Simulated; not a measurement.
LiTi₂P₃O₁₂: ¹⁷O NMR of the central transition

Cell: a computed structure from the Materials Project (it need not be an observed phase), taken as it stands.

Space group R-3c:H (No. 167); a = 8.6227, c = 21.0816 Å, γ = 120.00°.

```
site  Wyckoff  site symmetry       x       y       z
  Li       6b            -3.  0.0000  0.0000  0.0000
  Ti      12c             3.  0.0000  0.0000  0.1415
   P      18e             .2  0.9572  0.6239  0.5833
 O13      36f              1  0.8117  0.9973  0.1903
 O14      36f              1  0.8354  0.0239  0.5804
```

One atom of each set is listed; the run and its k-mesh use a cell of 36 atoms with edges of 8.61, 8.61, 8.61 Å.

Method: Kohn–Sham DFT, PBE, plane waves and PAW, scalar-relativistic, 420 eV cutoff, Γ-centred 3×3×3 k-points, Fermi–Dirac smearing 0.02 eV.

¹⁷O has I = 5/2 and Q = -25.58 mb (Pyykkö 2018); at 23.5 T its Larmor frequency is ν₀ = 135.7 MHz. Only the quadrupole interaction is simulated: positions count from each site's isotropic chemical shift, and J coupling is left out, as are shift anisotropy and dipolar coupling, which fast spinning averages.

(1) Give C_Q, η, the quadrupolar product P_Q = |C_Q|(1 + η²/3)^½, the second-order isotropic shift and the breadth of the pattern (fast magic-angle spinning) for each O site.

Answers

(1) 

| site | first shell | C_Q (MHz) | η | P_Q (MHz) | δ_QIS (ppm) | breadth (kHz) |
| --- | --- | --- | --- | --- | --- | --- |
| O13 | 1 P at 1.54 Å, 1 Ti at 1.91 Å, angle 158° | -6.07 | 0.05 | 6.07 | -12.0 | 3.55 |
| O14 | 1 P at 1.54 Å, 1 Ti at 2.00 Å; also 1 Li at 2.29 Å | -5.92 | 0.34 | 6.03 | -11.9 | 3.71 |

δ_QIS = −(ν_Q²/30ν₀²)[I(I+1) − 3/4](1 + η²/3) × 10⁶ ppm with ν_Q = 3|C_Q|/[2I(2I−1)]; it falls as 1/B₀² in ppm, and the breadth as 1/B₀ in kHz.

At O13 and O14 V_zz points along the shorter of its two bonds, to P (within 6°) in each case.

A run of the calculation behind this (36 atoms in its input) took 33 s on one thread of Intel Xeon 6975P-C (Granite Rapids). The command was `dft run input.yaml --threads 1 --pin off --max-ram 2560MiB --backend cpu --events-out ev --progress --plain --runs-dir out`. The host was shared with other jobs. The program was a development build.
